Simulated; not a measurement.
# Li₂Se: input, output and frames of a trajectory

Computed with DFT PBE, scalar-relativistic, plane waves, PAW. Cutoff 420 eV, shifted (0.5, 0.5, 0.5 steps) 2×2×2 k-points, Fermi–Dirac smearing of 0.069 eV. The mesh is coarse. No spin polarisation.

18 atoms, starting at 1.02 times the perfect crystal's volume (space group Fm-3m, the cell as given, not relaxed at this level); Langevin thermostat at 800 K (friction 0.05 fs⁻¹), fixed cell; 75 steps of 1.5 fs. The run is short and not equilibrated.

The calculation finished and met its thresholds.

Command:
```bash
dft run input.yaml --threads 4 --pin off --max-ram 5120MiB --backend cpu --events-out ev --progress --plain --runs-dir out
```

Input:
```yaml
crystal:
  lattice:
    - [6.0447693709, 3.0223846855, -3.0223846855]
    - [3.0223846855, 6.0447693709, 3.0223846855]
    - [6.0447693709, -3.0223846855, 3.0223846855]
  atoms:
    - { symbol: Li, position: [0.4583333333, 0.3333333333, 0.625] }
    - { symbol: Li, position: [0.7916666667, 0.6666666667, 0.625] }
    - { symbol: Li, position: [0.9583333333, 0.3333333333, 0.125] }
    - { symbol: Li, position: [0.2916666667, 0.6666666667, 0.125] }
    - { symbol: Li, position: [0.625, 0.0, 0.125] }
    - { symbol: Li, position: [0.125, 1.0, 0.625] }
    - { symbol: Li, position: [0.375, 1.0, 0.875] }
    - { symbol: Li, position: [0.7083333333, 0.3333333333, 0.875] }
    - { symbol: Li, position: [0.875, 0.0, 0.375] }
    - { symbol: Li, position: [0.2083333333, 0.3333333333, 0.375] }
    - { symbol: Li, position: [0.5416666667, 0.6666666667, 0.375] }
    - { symbol: Li, position: [0.0416666667, 0.6666666667, 0.875] }
    - { symbol: Se, position: [0.5, 0.0, 0.5] }
    - { symbol: Se, position: [0.8333333333, 0.3333333333, 0.5] }
    - { symbol: Se, position: [0.0, 0.0, 0.0] }
    - { symbol: Se, position: [0.3333333333, 0.3333333333, 0.0] }
    - { symbol: Se, position: [0.6666666667, 0.6666666667, 0.0] }
    - { symbol: Se, position: [0.1666666667, 0.6666666667, 0.5] }
basis:
  ecutwfc: 420
kpoints:
  mp_grid: { grid: [2, 2, 2], shift: [0.5, 0.5, 0.5] }
hamiltonian:
  xc: pbe
scf:
  occupations: { method: fermi_dirac, width: 0.0689 }
  lower_state_search: "off"
  convergence: { dr2_threshold: 1.0e-07 }
output:
  forces: true
  stress: true
md:
  timestep: 1.5
  n_steps: 75
  ensemble: nvt_langevin
  temperature: 800.0
  initial_velocities: maxwell_boltzmann
  seed: 74200
  friction: 0.05
```

Output (its end):
```
...
SCF converged after 6 iterations
Free energy (F): -35291.720564 eV
Harris-Foulkes:  -35291.720564 eV  (|F-HF|=5.66e-8)
Internal energy: -35291.720564 eV  (E = F + TS)
E sigma→0 (E₀):  -35291.720564 eV
Fermi energy:    4.938697 eV
--- Per-component energies (eV) ---
  E_band       = -3561.018806
  E_kinetic    = 987.933932
  E_local      = -18398.382837  (includes V_loc(G=0)·N_el)
  E_nonlocal   = -3977.230400
  E_hartree    = 8713.398472
  E_xc         = -763.297261
  E_vxc        = -767.321991  (∫ρ·V_xc dr)
  E_paw        = -11717.374608  (= ΣΔE_a)
  E_vpaw       = 1167.190634  (= ΣTr[D̂ρ^β])
  E_aug_tail   = -0.003294  (compensation charges beyond the density's cutoff)
  E_ewald      = -10136.764568
  E_smearing   = -0.000000  (= −TS)
  E_closure    = -0.000000  (closes the sum)
  Σ components = -35291.720564   (vs F -35291.720564, Δ=0.00e0)
--- Forces (eV/Å), atoms counted from 1 ---
  atom   1  Li     0.30971766     0.11957170     0.09343606
  atom   2  Li    -0.31710650    -0.75261307    -0.19019181
  atom   3  Li     0.63307225    -0.61015599    -0.65699819
  atom   4  Li    -0.28517753     0.28874543     0.27572655
  atom   5  Li    -1.12226362     0.15135948    -0.09172189
  atom   6  Li    -0.32473202    -0.18339119    -0.07521122
  atom   7  Li     0.32346889    -0.37380024     0.58684095
  atom   8  Li    -0.22357180     0.32582227     0.08595836
  atom   9  Li     0.18520097     0.57284892    -0.20013316
  atom  10  Li     0.62869206    -1.51196267     0.94162128
  atom  11  Li     0.19043453    -0.24588640    -0.33585991
  atom  12  Li    -0.71347610     0.85045217     0.50497343
  atom  13  Se     0.93691848    -0.15923632     1.09331841
  atom  14  Se    -0.02305190    -0.44075737     0.38184891
  atom  15  Se     0.72342194     0.49081750    -0.40006361
  atom  16  Se    -0.78656724     0.06512437    -2.08866911
  atom  17  Se    -0.36952224     0.91056750     0.19867415
  atom  18  Se     0.23459598     0.50251738    -0.12360826
  max |Σ_I F_I| component: 5.91e-5 eV/Å
--- Stress (GPa, compression-positive) ---
        1.260420      -0.739134      -0.230070
       -0.739132       1.483154      -0.501645
       -0.230071      -0.501644       1.576344
  P = ⅓ Tr σ = 1.4400 GPa (14.400 kbar)
--- MD trajectory: 75 steps, t = 0.0 → 112.5 fs ---
  final state: T = 1064.8 K   F+E_penalty+E_count = -35291.72056416 eV   E_kin = 2.477339 eV
```

Frames along the run (Å, eV/Å; dE is the potential energy from the first frame):

```xyz
18
Lattice="6.045 3.022 -3.022 3.022 6.045 3.022 6.045 -3.022 3.022" Properties=species:S:1:pos:R:3:forces:R:3 pbc="T T T" time_fs=0.00 dE_eV=0.0000 T_K=756
Li    7.556    1.511    1.511    0.001    0.001    0.001
Li   10.578    4.534    1.511    0.001    0.001    0.001
Li    7.556    4.534   -1.511    0.001    0.001    0.001
Li    4.534    4.534    1.511    0.001    0.001    0.001
Li    4.534    1.511   -1.511    0.001    0.001    0.001
Li    7.556    4.534    4.534    0.001    0.001    0.001
Li   10.578    4.534    4.534   -0.001   -0.001   -0.001
Li   10.578    1.511    1.511   -0.001   -0.001   -0.001
Li    7.556    1.511   -1.511   -0.001   -0.001   -0.001
Li    4.534    1.511    1.511   -0.001   -0.001   -0.001
Li    7.556    4.534    1.511   -0.001   -0.001   -0.001
Li    7.556    1.511    4.534   -0.001   -0.001   -0.001
Se    6.045    0.000    0.000    0.000    0.000    0.000
Se    9.067    3.022    0.000    0.000    0.000    0.000
Se    0.000    0.000    0.000    0.000    0.000    0.000
Se    3.022    3.022    0.000    0.000    0.000    0.000
Se    6.045    6.045    0.000    0.000    0.000    0.000
Se    6.045    3.022    3.022    0.000    0.000    0.000
18
Lattice="6.045 3.022 -3.022 3.022 6.045 3.022 6.045 -3.022 3.022" Properties=species:S:1:pos:R:3:forces:R:3 pbc="T T T" time_fs=10.50 dE_eV=0.3633 T_K=749
Li    7.638    1.455    1.338   -0.036    0.040    0.436
Li   10.553    4.574    1.446    0.094   -0.050    0.105
Li    7.463    4.685   -1.547    0.319   -0.371    0.003
Li    4.599    4.402    1.652   -0.247    0.269   -0.369
Li    4.620    1.565   -1.613   -0.422   -0.122    0.247
Li    7.580    4.414    4.518   -0.183    0.165   -0.016
Li   10.589    4.549    4.534    0.072   -0.092   -0.006
Li   10.728    1.589    1.483   -0.465   -0.098    0.119
Li    7.382    1.500   -1.468    0.499    0.230   -0.199
Li    4.548    1.310    1.515   -0.103    0.331   -0.029
Li    7.596    4.518    1.487   -0.099    0.011    0.028
Li    7.553    1.413    4.491   -0.043    0.261   -0.024
Se    6.059    0.026   -0.038   -0.147   -0.351    0.103
Se    9.057    3.010    0.048    0.121    0.022   -0.379
Se   -0.056    0.036    0.023    0.405   -0.123   -0.253
Se    3.016    3.029    0.026    0.173   -0.127   -0.186
Se    6.043    6.007   -0.013   -0.005    0.350    0.270
Se    6.057    3.042    3.011    0.066   -0.345    0.148
18
Lattice="6.045 3.022 -3.022 3.022 6.045 3.022 6.045 -3.022 3.022" Properties=species:S:1:pos:R:3:forces:R:3 pbc="T T T" time_fs=21.00 dE_eV=1.1930 T_K=716
Li    7.742    1.382    1.168   -0.196   -0.009    0.820
Li   10.511    4.604    1.566    0.194   -0.200   -0.317
Li    7.445    4.891   -1.603    0.324   -0.982   -0.081
Li    4.622    4.265    1.702   -0.478    0.580   -0.550
Li    4.492    1.649   -1.683   -0.246   -0.257    0.341
Li    7.546    4.158    4.498   -0.174    0.615    0.015
Li   10.581    4.681    4.356    0.058   -0.451    0.452
Li   10.839    1.648    1.552   -0.957   -0.387   -0.308
Li    7.361    1.494   -1.458    0.430    0.398   -0.373
Li    4.538    1.160    1.490   -0.172    0.414    0.155
Li    7.622    4.488    1.449   -0.209    0.031    0.104
Li    7.564    1.360    4.435   -0.133    0.509    0.053
Se    6.041    0.020   -0.058   -0.238   -0.313   -0.038
Se    9.050    2.994    0.097    0.391    0.158   -0.637
Se   -0.109    0.073    0.048    0.786   -0.353   -0.259
Se    3.018    3.020    0.044    0.297   -0.119   -0.491
Se    6.020    5.952   -0.027    0.219    0.991    0.798
Se    6.053    3.000    2.992    0.104   -0.626    0.313
18
Lattice="6.045 3.022 -3.022 3.022 6.045 3.022 6.045 -3.022 3.022" Properties=species:S:1:pos:R:3:forces:R:3 pbc="T T T" time_fs=30.00 dE_eV=1.5438 T_K=594
Li    7.756    1.370    1.151   -0.377   -0.046    0.826
Li   10.477    4.525    1.613    0.139   -0.085   -0.364
Li    7.457    4.979   -1.673   -0.036   -1.359    0.102
Li    4.587    4.243    1.728   -0.493    0.631   -0.582
Li    4.354    1.807   -1.699    0.067   -0.559    0.277
Li    7.526    4.081    4.473   -0.116    0.687   -0.021
Li   10.670    4.746    4.319   -0.195   -0.566    0.447
Li   10.782    1.631    1.565   -0.761   -0.272   -0.238
Li    7.392    1.492   -1.483    0.201    0.282   -0.240
Li    4.551    1.070    1.546   -0.127    0.471    0.130
Li    7.522    4.459    1.463    0.027    0.039    0.050
Li    7.591    1.314    4.412   -0.249    0.773    0.170
Se    6.015   -0.001   -0.044   -0.027   -0.301   -0.169
Se    9.044    2.971    0.114    0.332    0.201   -0.621
Se   -0.139    0.082    0.058    0.927   -0.406   -0.290
Se    3.026    2.997    0.058    0.452    0.105   -0.668
Se    6.042    5.924   -0.028    0.055    1.067    0.726
Se    6.016    2.951    2.963    0.182   -0.661    0.465
18
Lattice="6.045 3.022 -3.022 3.022 6.045 3.022 6.045 -3.022 3.022" Properties=species:S:1:pos:R:3:forces:R:3 pbc="T T T" time_fs=40.50 dE_eV=1.3309 T_K=822
Li    7.621    1.423    1.322   -0.316    0.062    0.354
Li   10.341    4.374    1.635    0.270    0.126   -0.149
Li    7.414    4.910   -1.708    0.049   -1.077    0.066
Li    4.410    4.341    1.757   -0.032    0.336   -0.340
Li    4.145    1.877   -1.689    0.712   -0.766   -0.162
Li    7.430    4.175    4.537    0.041    0.504   -0.010
Li   10.671    4.713    4.378   -0.489   -0.466    0.211
Li   10.639    1.472    1.582   -0.281    0.281    0.088
Li    7.502    1.478   -1.524   -0.133    0.111    0.102
Li    4.557    1.024    1.601   -0.085    0.554    0.080
Li    7.361    4.443    1.552    0.342    0.115   -0.156
Li    7.595    1.342    4.388   -0.384    0.655    0.296
Se    5.950   -0.043   -0.033    0.309   -0.212   -0.104
Se    9.025    2.944    0.113   -0.038   -0.128   -0.473
Se   -0.148    0.093    0.072    0.734   -0.588   -0.353
Se    3.043    3.018    0.061   -0.025    0.056   -0.314
Se    6.086    5.896   -0.030   -0.500    0.998    0.446
Se    5.997    2.956    2.953   -0.173   -0.562    0.418
18
Lattice="6.045 3.022 -3.022 3.022 6.045 3.022 6.045 -3.022 3.022" Properties=species:S:1:pos:R:3:forces:R:3 pbc="T T T" time_fs=51.00 dE_eV=1.3065 T_K=864
Li    7.481    1.523    1.502   -0.111   -0.122   -0.207
Li   10.288    4.252    1.715    0.299    0.250    0.003
Li    7.444    4.661   -1.631    0.131   -0.433    0.176
Li    4.289    4.481    1.765    0.223   -0.004   -0.349
Li    4.082    1.918   -1.637    0.993   -1.120   -0.596
Li    7.327    4.333    4.589    0.408    0.144   -0.087
Li   10.613    4.582    4.528   -0.545   -0.168   -0.041
Li   10.479    1.377    1.519    0.236    0.593    0.190
Li    7.640    1.389   -1.540   -0.520    0.094    0.309
Li    4.453    1.078    1.627    0.283    0.566   -0.238
Li    7.224    4.487    1.617    0.653    0.137   -0.116
Li    7.521    1.344    4.312   -0.373    0.394    0.494
Se    5.921   -0.063   -0.054    0.265   -0.055    0.268
Se    9.045    2.929    0.098   -0.549   -0.276   -0.296
Se   -0.136    0.098    0.045    0.405   -0.509   -0.260
Se    3.044    3.041    0.030   -0.587   -0.002    0.400
Se    6.118    5.868    0.019   -0.821    0.949   -0.067
Se    5.980    2.958    2.962   -0.390   -0.437    0.417
18
Lattice="6.045 3.022 -3.022 3.022 6.045 3.022 6.045 -3.022 3.022" Properties=species:S:1:pos:R:3:forces:R:3 pbc="T T T" time_fs=61.50 dE_eV=1.1801 T_K=780
Li    7.423    1.696    1.462   -0.031   -0.595   -0.108
Li   10.373    4.198    1.759    0.043    0.363    0.001
Li    7.432    4.319   -1.505    0.205    0.329    0.192
Li    4.211    4.520    1.712    0.337   -0.220   -0.331
Li    4.198    1.804   -1.664    0.576   -0.746    0.013
Li    7.351    4.367    4.669    0.326    0.131   -0.496
Li   10.564    4.436    4.603   -0.217    0.296   -0.118
Li   10.391    1.365    1.397    0.276    0.321    0.477
Li    7.614    1.312   -1.459   -0.419   -0.022    0.082
Li    4.376    1.204    1.753    0.603    0.629   -0.733
Li    7.157    4.504    1.610    0.738    0.221    0.091
Li    7.411    1.358    4.317   -0.098    0.011    0.302
Se    5.902   -0.050   -0.067    0.171   -0.090    0.367
Se    9.056    2.934    0.057   -0.798   -0.278    0.024
Se   -0.110    0.096    0.018    0.082   -0.607   -0.106
Se    3.017    3.056    0.018   -0.480   -0.251    0.102
Se    6.125    5.899    0.028   -0.821    0.602   -0.319
Se    5.964    2.945    2.965   -0.496   -0.096    0.561
18
Lattice="6.045 3.022 -3.022 3.022 6.045 3.022 6.045 -3.022 3.022" Properties=species:S:1:pos:R:3:forces:R:3 pbc="T T T" time_fs=72.00 dE_eV=1.1131 T_K=814
Li    7.492    1.732    1.367   -0.233   -0.682    0.315
Li   10.568    4.207    1.713   -0.376    0.596   -0.201
Li    7.336    4.161   -1.383    0.277    0.707    0.102
Li    4.235    4.515    1.650    0.264   -0.230   -0.246
Li    4.361    1.560   -1.751    0.168   -0.037    0.510
Li    7.429    4.574    4.788    0.251   -0.324   -0.847
Li   10.408    4.406    4.620    0.332    0.563   -0.259
Li   10.351    1.435    1.461    0.300   -0.056    0.350
Li    7.466    1.422   -1.444   -0.028   -0.298   -0.180
Li    4.403    1.328    1.709    0.316    0.543   -0.672
Li    7.198    4.512    1.681    0.511    0.250   -0.041
Li    7.311    1.356    4.382    0.333   -0.064   -0.002
Se    5.872   -0.057   -0.100    0.276   -0.023    0.395
Se    9.051    2.974   -0.001   -0.605    0.031    0.324
Se   -0.092    0.108   -0.001   -0.286   -0.798    0.132
Se    3.000    3.072    0.004   -0.375   -0.428   -0.112
Se    6.082    5.917    0.014   -0.593    0.005   -0.039
Se    5.982    2.896    2.988   -0.531    0.246    0.472
18
Lattice="6.045 3.022 -3.022 3.022 6.045 3.022 6.045 -3.022 3.022" Properties=species:S:1:pos:R:3:forces:R:3 pbc="T T T" time_fs=82.50 dE_eV=1.1826 T_K=778
Li    7.450    1.649    1.314   -0.035   -0.467    0.464
Li   10.658    4.309    1.661   -0.507    0.464   -0.295
Li    7.259    4.247   -1.269    0.314    0.436   -0.417
Li    4.370    4.597    1.545   -0.077   -0.356   -0.043
Li    4.481    1.386   -1.838    0.051    0.354    0.630
Li    7.540    4.761    4.793    0.063   -0.488   -0.651
Li   10.258    4.417    4.456    0.537    0.431    0.035
Li   10.372    1.441    1.521    0.119   -0.035    0.078
Li    7.410    1.574   -1.385    0.105   -0.418   -0.431
Li    4.449    1.463    1.687   -0.091    0.345   -0.630
Li    7.207    4.513    1.668    0.474   -0.047    0.088
Li    7.286    1.388    4.374    0.654   -0.158    0.024
Se    5.844   -0.061   -0.151    0.435    0.089    0.490
Se    9.025    3.039   -0.031   -0.441   -0.045    0.548
Se   -0.112    0.074   -0.030   -0.091   -0.436    0.233
Se    3.009    3.063   -0.011   -0.414   -0.325   -0.053
Se    6.046    5.919    0.039   -0.733    0.087   -0.194
Se    5.970    2.866    3.032   -0.362    0.567    0.122
18
Lattice="6.045 3.022 -3.022 3.022 6.045 3.022 6.045 -3.022 3.022" Properties=species:S:1:pos:R:3:forces:R:3 pbc="T T T" time_fs=91.50 dE_eV=1.2305 T_K=796
Li    7.406    1.503    1.286    0.088   -0.080    0.592
Li   10.703    4.394    1.595   -0.533    0.207   -0.291
Li    7.208    4.352   -1.251    0.444    0.023   -0.674
Li    4.441    4.593    1.429   -0.277   -0.278    0.292
Li    4.658    1.317   -1.790   -0.437    0.387    0.174
Li    7.671    4.815    4.701   -0.420   -0.377   -0.108
Li   10.258    4.469    4.284    0.526   -0.012    0.469
Li   10.359    1.452    1.514    0.041   -0.061   -0.048
Li    7.429    1.605   -1.308    0.149   -0.307   -0.730
Li    4.384    1.591    1.619   -0.132    0.111   -0.399
Li    7.235    4.519    1.717    0.295   -0.249   -0.094
Li    7.317    1.363    4.384    0.599    0.002    0.063
Se    5.820   -0.049   -0.174    0.769    0.079    0.574
Se    8.997    3.081   -0.070   -0.181   -0.280    0.612
Se   -0.149    0.024   -0.063    0.246   -0.029    0.110
Se    3.008    3.046    0.030   -0.465   -0.213   -0.363
Se    6.022    5.919    0.048   -0.601    0.504   -0.072
Se    5.948    2.850    3.054   -0.111    0.571   -0.106
18
Lattice="6.045 3.022 -3.022 3.022 6.045 3.022 6.045 -3.022 3.022" Properties=species:S:1:pos:R:3:forces:R:3 pbc="T T T" time_fs=102.00 dE_eV=1.7510 T_K=737
Li    7.332    1.456    1.291    0.222    0.204    0.655
Li   10.700    4.587    1.579   -0.397   -0.371   -0.253
Li    7.148    4.446   -1.247    0.652   -0.535   -0.837
Li    4.520    4.471    1.413   -0.217    0.202    0.346
Li    4.862    1.309   -1.657   -1.214    0.770   -0.660
Li    7.751    4.857    4.686   -0.631   -0.349    0.151
Li   10.280    4.565    4.175    0.641   -0.502    0.743
Li   10.312    1.425    1.435    0.039    0.041    0.060
Li    7.484    1.465   -1.272    0.427    0.176   -0.839
Li    4.359    1.791    1.548   -0.075   -0.547    0.092
Li    7.291    4.517    1.750    0.079   -0.310   -0.348
Li    7.493    1.227    4.485   -0.013    0.518    0.067
Se    5.816   -0.037   -0.192    1.130   -0.247    1.090
Se    8.984    3.120   -0.104   -0.156   -0.359    0.561
Se   -0.166   -0.013   -0.073    0.383    0.148    0.032
Se    3.010    3.051    0.092   -0.524   -0.194   -1.030
Se    5.984    5.926    0.024   -0.550    0.838    0.345
Se    5.965    2.856    3.072    0.204    0.518   -0.176
18
Lattice="6.045 3.022 -3.022 3.022 6.045 3.022 6.045 -3.022 3.022" Properties=species:S:1:pos:R:3:forces:R:3 pbc="T T T" time_fs=112.50 dE_eV=1.8665 T_K=1065
Li    7.295    1.471    1.444    0.310    0.120    0.093
Li   10.637    4.696    1.538   -0.317   -0.753   -0.190
Li    7.194    4.500   -1.319    0.633   -0.610   -0.657
Li    4.603    4.510    1.465   -0.285    0.289    0.276
Li    4.859    1.428   -1.649   -1.122    0.151   -0.092
Li    7.620    4.797    4.688   -0.325   -0.183   -0.075
Li   10.356    4.559    4.181    0.323   -0.374    0.587
Li   10.432    1.354    1.464   -0.224    0.326    0.086
Li    7.591    1.309   -1.436    0.185    0.573   -0.200
Li    4.316    1.990    1.468    0.629   -1.512    0.942
Li    7.334    4.514    1.683    0.190   -0.246   -0.336
Li    7.683    1.191    4.514   -0.713    0.850    0.505
Se    5.830   -0.023   -0.200    0.937   -0.159    1.093
Se    8.944    3.141   -0.079   -0.023   -0.441    0.382
Se   -0.199   -0.050   -0.038    0.723    0.491   -0.400
Se    3.029    3.082    0.151   -0.787    0.065   -2.089
Se    5.968    5.922    0.004   -0.370    0.911    0.199
Se    5.987    2.887    3.062    0.235    0.503   -0.124
```

Wall times with 18 atoms in the input: PBE single point, 1.6 s; PBE dynamics run, 2 min. They ran on 4 threads (processor not recorded). Each time covers all that its run computed. The program was a development build.
